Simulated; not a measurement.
The system is NbRu.

```xyz
2
Lattice="3.1840 0.0000 0.0000 0.0000 3.1840 0.0000 0.0000 0.0000 3.1840" Properties=species:S:1:pos:R:3 pbc="T T T"
Ru    1.5920    1.5920    1.5920
Nb    0.0000    0.0000    0.0000
```

Base run:

| Quantity | Value |
| --- | --- |
| Program | unnamed code |
| Functional | PBEsol |
| Potentials or basis | all-electron PAW datasets made for the crystal |
| Cutoff | 260 eV |
| Density cutoff | 1040 eV |
| k mesh | 8 × 8 × 8 |
| Occupations | fermi-dirac, width 0.05 eV |
| Spin | no spin polarisation |

Its results: pressure -9.6 GPa.

Q: The run is repeated on the same cell with these changes: potentials or basis from all-electron PAW datasets made for the crystal to all-electron LAPW, non-relativistic; cutoff from 260 eV to 248 eV; density cutoff from 1040 eV to 992 eV. What comes out?

A: Pressure -5.7 GPa.

Caveats: relativity is left out, which matters for the heavier elements (some runs).

Not every run made on this cell is shown here.

Run times: of two timed runs behind this (PBEsol band structure; inputs of 2 atoms), the shorter needed 8.2 s of wall time and the longer 9 s, on one thread of Intel Xeon 6975P-C (Granite Rapids). The hosts were shared, and the program was a development build.
